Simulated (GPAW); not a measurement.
Crystal: PbF2 (Fluorocronite).

```
CELL_PARAMETERS angstrom
0.00000 2.96366 2.96366
2.96366 0.00000 2.96366
2.96366 2.96366 0.00000
ATOMIC_POSITIONS crystal
Pb 0.00000 0.00000 0.00000
F 0.75000 0.75000 0.75000
F 0.25000 0.25000 0.25000
```

Base run:

- Program: GPAW 26.7.0
- Functional: LDA
- Potentials or basis: the program's PAW data sets (release 1.2.1) made for this functional
- Cutoff: 600 eV
- Basis: pw
- k mesh: 6 × 6 × 6
- Occupations: fermi-dirac, width 0.05 eV
- Spin: no spin polarisation

Its results: band gap on the k mesh 4.21 eV, indirect (least direct gap 4.34 eV); pressure -4.9 GPa.

**Question.** The run is repeated on the same cell with these changes: functional from LDA to PBE; potentials or basis from the program's PAW data sets (release 1.2.1) made for this functional to GPAW PAW data sets (gpaw-data 1.2.1). What comes out?

**Answer.** Band gap on the k mesh 4.37 eV, indirect (least direct gap 4.49 eV); pressure 2.4 GPa.

Caveats: the cutoff is short for stress and forces, so pressures can be off by a GPa or more; spin-orbit coupling is left out, which as a rule narrows the gap of such compounds by several tenths of an eV.

A k mesh can miss the band edges.

Wall-clock times with 3 atoms in the input: LDA single point, 7.5 s on one thread of Intel Xeon 6975P-C (Granite Rapids); PBE single point, 14 s on one thread of Arm Neoverse V1. This isn't a like-for-like benchmark. The hosts were shared, so the times are rough.
